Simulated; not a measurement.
**Is this NbCrF6 result the lowest state?**

We look at NbCrF6: the coordinates of a database entry, unrelaxed (space group I4/mmm), with 8 atoms per cell. Forces or pressure are large there, so the entry is far from the computed equilibrium and may be faulty or of a sample under other conditions. Source: COD entry 4030623, which need not be the ambient phase.

Level of theory: DFT, LDA, PAW, plane waves, scalar-relativistic in a development build ahead of 0.2.0.

```yaml
crystal:
  lattice:
    - [-2.7701, 2.7701, 4.2265]
    - [2.7701, -2.7701, 4.2265]
    - [2.7701, 2.7701, -4.2265]
  atoms:
    - { symbol: Nb, position: [0.0, 0.0, 0.0], spin: 0.03 }
    - { symbol: Cr, position: [0.5, 0.5, 0.0], spin: 0.09 }
    - { symbol: F, position: [0.244, 0.244, 0.488] }
    - { symbol: F, position: [0.244, 0.756, 0.0] }
    - { symbol: F, position: [0.756, 0.756, 0.512] }
    - { symbol: F, position: [0.756, 0.244, 0.0] }
    - { symbol: F, position: [0.216, 0.216, 0.0] }
    - { symbol: F, position: [0.784, 0.784, 0.0] }
magnetization:
  spin_polarized: true
hamiltonian:
  xc: lda
  pseudopotentials: { kind: paw }
basis:
  ecutwfc: 420
kpoints:
  mp_grid: { grid: [5, 5, 5] }
scf:
  occupations: { method: fermi_dirac, width: 0.05 }
  lower_state_search: "off"
output:
  forces: true
  stress: true
```

Wall time and machine: 9.2 s on 2 threads of AMD EPYC 7R43 64-Core Processor (shared host), peak memory 0.6 GiB.

The end of the output:

```
SCF converged after 25 iterations
Magnetization: 3.5532 μB (36.2766 up, 32.7234 down)
Absolute magnetization: 4.5749 μB (∫|ρ↑−ρ↓|, with the PAW one-centre terms)
Spin contamination: 0.5390 ħ² per cell (⟨S²⟩ above its minimum at these occupations)
Per-site moments (μB) at R_I (Å): [(-0.2095, 0.7531), (3.1288, 0.8273), (-0.0076, 0.7885), (-0.0076, 0.7885), (-0.0076, 0.7885), (-0.0076, 0.7885), (0.0237, 0.7531), (0.0237, 0.7531)]
Free energy (F): -12531.537918 eV
Harris-Foulkes:  -12531.537918 eV  (|F-HF|=1.32e-8)
Internal energy: -12531.493216 eV  (E = F + TS)
E sigma→0 (E₀):  -12531.515567 eV
Entropy (-TS):   -0.044702 eV (-5.588 meV/atom)
Fermi energy:    6.083736 eV
--- Forces (eV/Å), atoms counted from 1 ---
  atom   1  Nb     0.00000000     0.00000000     0.00000000
  atom   2  Cr     0.00000000     0.00000000    -0.00000000
  atom   3  F      1.22355287     1.22355287     0.00000000
  atom   4  F     -1.22355287     1.22355287     0.00000000
  atom   5  F     -1.22355287    -1.22355287     0.00000000
  atom   6  F      1.22355287    -1.22355287     0.00000000
  atom   7  F      0.00000000     0.00000000     2.62262928
  atom   8  F      0.00000000    -0.00000000    -2.62262928
--- Stress (GPa, compression-positive) ---
        5.033482       0.000000       0.000000
        0.000000       5.033482       0.000000
        0.000000       0.000000      10.442051
  P = ⅓ Tr σ = 6.8363 GPa (68.363 kbar)
```

A semilocal functional without U tends to delocalise d and f electrons, and can give a metal where the real compound is an insulator. With one magnetic atom in the cell its copies can only be parallel; orders in a larger cell may lie lower.

Site moments are taken inside atomic spheres and don't add up to the total.

Question: Would you trust this as the ground state? If a lower solution is known, describe it.

Answer: None of the other runs went lower. It is the lowest of 2 states reached by 13 converged runs, and the next lies 220 meV/atom higher (non-magnetic (no spin polarisation), no gap on the k-mesh). That doesn't prove a ground state. The order of the states may change once the cell relaxes. Only collinear orders within this cell were tried; the true ground state may need a larger cell.
